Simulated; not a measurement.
**NaYbSe2: all-electron results**

```xyz
4
Lattice="2.0284 1.1711 6.9240 -2.0284 1.1711 6.9240 0.0000 -2.3422 6.9240" Properties=species:S:1:pos:R:3 pbc="T T T"
Na    0.0000    0.0000    0.0000
Yb    0.0000    0.0000   10.3860
Se    0.0000    0.0000    5.0347
Se    0.0000    0.0000   15.7373
```

Atom numbers follow the list: Na1, Yb2, Se3, Se4.

The structure is an experimental refinement, used without relaxation.

Semilocal functionals without a Hubbard term describe localised f shells poorly; where the shell is localised, the real material differs.

Spin–orbit coupling is left out, though it moves levels of the heavy atoms by tenths of an eV or more.

Methods: DFT, PBE, all-electron LAPW, scalar-relativistic; DFT, PBE, PAW with the program's default frozen-core files, scalar-relativistic.

For LAPW: a Γ-centred 11×11×11 k mesh, Fermi–Dirac smearing of 0.03 eV, basis error target 1 meV/atom, no spin polarisation. PAW takes a cutoff of 420 eV at this cell. The runs share mesh, smearing and spin set-up. Values come from LAPW unless marked.

| Quantity | Value |
| --- | --- |
| Pressure at this cell | 21.4 kbar |
| Stress xx, yy, zz (compression positive) | 2.26, 2.26, 1.90 GPa |
| Largest force | 0.247 eV/Å on Se3 |
| Bader charges (from the PAW run) | Na1 +0.84, Yb2 +1.60, Se3 -1.22 e |
| Volume per atom | 24.67 Å³ |

**Question.** Band gap: what does the calculation give?

**Answer.** none: with an odd electron count and no spin polarisation the bands can't all be full, a metal in this set-up (spin order or a larger cell could open a gap).

**Question.** Give the computed value. Löwdin charges (with 0.09 e of the cell spilling out of the atomic basis, so their sizes and signs hang on that basis).

**Answer.** Na1 0.71, Yb2 0.09, Se3 -0.35 e.

**Question.** Predict this quantity. Density of states at the Fermi level (0.2 eV bin).

**Answer.** 5.96 states/eV per cell.

Cost: of two timed runs behind this (inputs of 4 atoms), the shorter took 42 s of wall time and the longer 2.2 min, on one thread (processor not recorded). The program was a development build.
